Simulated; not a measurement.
**Ag3SI (Pm-3m): zone-centre phonons and dielectric response**

Perturbation theory with PBEsol in a PAW code on the PBEsol cell, ground state and force constants on a 4×4×4 mesh. The values are computed, spin-unpolarised, and not measurements.

It is cubic, Pm-3m (No. 221); conventional cell a = 4.869 Å, 23.08 Å³ an atom. Ag is surrounded by 2 S at 2.43 Å and 4 I at 3.44 Å; S is surrounded by 6 Ag at 2.43 Å; I is surrounded by 12 Ag at 3.44 Å.

```yaml
crystal:
  lattice:
    - [4.86874, 0.00000, 0.00000]
    - [0.00000, 4.86874, 0.00000]
    - [0.00000, 0.00000, 4.86874]
  atoms:
    - { symbol: Ag, position: [0.50000, 0.50000, 0.00000] }
    - { symbol: Ag, position: [0.00000, 0.50000, 0.50000] }
    - { symbol: Ag, position: [0.50000, 0.00000, 0.50000] }
    - { symbol: S, position: [0.50000, 0.50000, 0.50000] }
    - { symbol: I, position: [0.00000, 0.00000, 0.00000] }
```

Optical modes without the longitudinal term (negative means imaginary):
```csv
ω (cm⁻¹),degeneracy,"IR intensity, summed over the level ((D/Å)²/amu)"
-74,3,2.13
-51,3,0.00
23,3,4.00
306,3,5.06
```

2 optical levels at Γ are imaginary (74i, 51i cm⁻¹, printed negative). By the program's warning the force constants, and with them frequencies and ε⁰, aren't converged on this mesh, so whether the cell is unstable needs a finer one. Of the real levels 2 are infrared active, the strongest at 306 cm⁻¹.

The electronic dielectric tensor ε∞ is 8.93 in all directions. Born charges, averaged over directions: Ag +1.29, S -1.52, I -2.34 e.

For comparison, on the r2SCAN cell the mean ε∞ is 6.86 with r2SCAN (ground state on 4×4×4; least gap 1.16 eV), 8.09 with PBE (ground state on 4×4×4; least gap 0.67 eV).

No spin-orbit coupling is included; it can move band edges with weight on the heavy atoms by tenths of an eV.

Run times: 8 timed runs behind this took 6.5 to 82 s of wall time each (median 17 s), on 2 threads of AMD EPYC 7R13 (Zen 3). For example: r2SCAN single point (5 atoms), 6.5 s; PBE band structure (5 atoms), 6.6 s; PBEsol relaxation (5 atoms), 10 s; PBE relaxation (5 atoms), 13 s; r2SCAN relaxation (5 atoms), 22 s; PBEsol phonon run, 72 s. The times give a sense of scale, and aren't a controlled comparison. The hosts were shared, so the times are rough. The program was a development build.
